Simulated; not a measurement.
# MgH2Se2O8 — O-17 nuclear quadrupole resonance

Cell: a Materials Project structure (computed, not necessarily an observed phase), its atoms then relaxed with PBE in this cell.

```cif
data_MgH2Se2O8
_symmetry_space_group_name_H-M 'P2_1/c'
_symmetry_Int_Tables_number 14
_cell_length_a 5.2122
_cell_length_b 8.6906
_cell_length_c 8.5727
_cell_angle_alpha 90.000
_cell_angle_beta 118.470
_cell_angle_gamma 90.000
loop_
_atom_site_label
_atom_site_type_symbol
_atom_site_symmetry_multiplicity
_atom_site_Wyckoff_symbol
_atom_site_fract_x
_atom_site_fract_y
_atom_site_fract_z
Mg Mg 2 a 0.0000 0.0000 0.0000
H H 4 e 0.5612 0.9862 0.3462
Se Se 4 e 0.3346 0.8186 0.7851
O11 O 4 e 0.6899 0.0802 0.3971
O13 O 4 e 0.3436 0.3514 0.5432
O17 O 4 e 0.9405 0.3680 0.6837
O21 O 4 e 0.6960 0.1366 0.7800
```

One atom of each set is listed.

Computed with an electronic-structure code: DFT, PBE, plane waves and PAW, scalar-relativistic, 420 eV cutoff, Γ-centred 5×3×3 k-points, Fermi–Dirac smearing 0.02 eV.

O-17: I = 5/2, Q = -25.58 mb (year-2017 value). Static lattice, zero field.

Problem. Predict the zero-field O-17 lines of each site.

Solution. For I = 5/2 and η = 0 the lines are 3|C_Q|/20 and twice that; η pulls their ratio below 2. At large η the states mix, and weaker lines appear at sums of the main ones; lines under 5 % of the strongest are left out.

```json
{"site": "O11", "atoms": "4", "V_zz (10²¹ V/m²)": "-15.69", "C_Q (MHz)": "9.71", "η": "0.97", "line frequencies (MHz)": "2.52, 2.58, 5.10"}
{"site": "O13", "atoms": "4", "V_zz (10²¹ V/m²)": "18.20", "C_Q (MHz)": "-11.3", "η": "0.16", "line frequencies (MHz)": "1.73, 3.36"}
{"site": "O17", "atoms": "4", "V_zz (10²¹ V/m²)": "18.32", "C_Q (MHz)": "-11.3", "η": "0.05", "line frequencies (MHz)": "1.70, 3.40"}
{"site": "O21", "atoms": "4", "V_zz (10²¹ V/m²)": "18.01", "C_Q (MHz)": "-11.1", "η": "0.26", "line frequencies (MHz)": "1.79, 3.30"}
```

At O13, O17 and O21 V_zz points along the shorter of its two bonds, to Se (within 2°) in each case.

The relaxation (4 steps) took 2.5 min of wall time (2.5 min of CPU time) and 0.93 GiB at its peak, on 1 thread of Arm Neoverse V2 (aarch64; 8 cores open to the job, memory cap 3.0 GiB, no GPU), a shared host with a load of 0.2 a core.
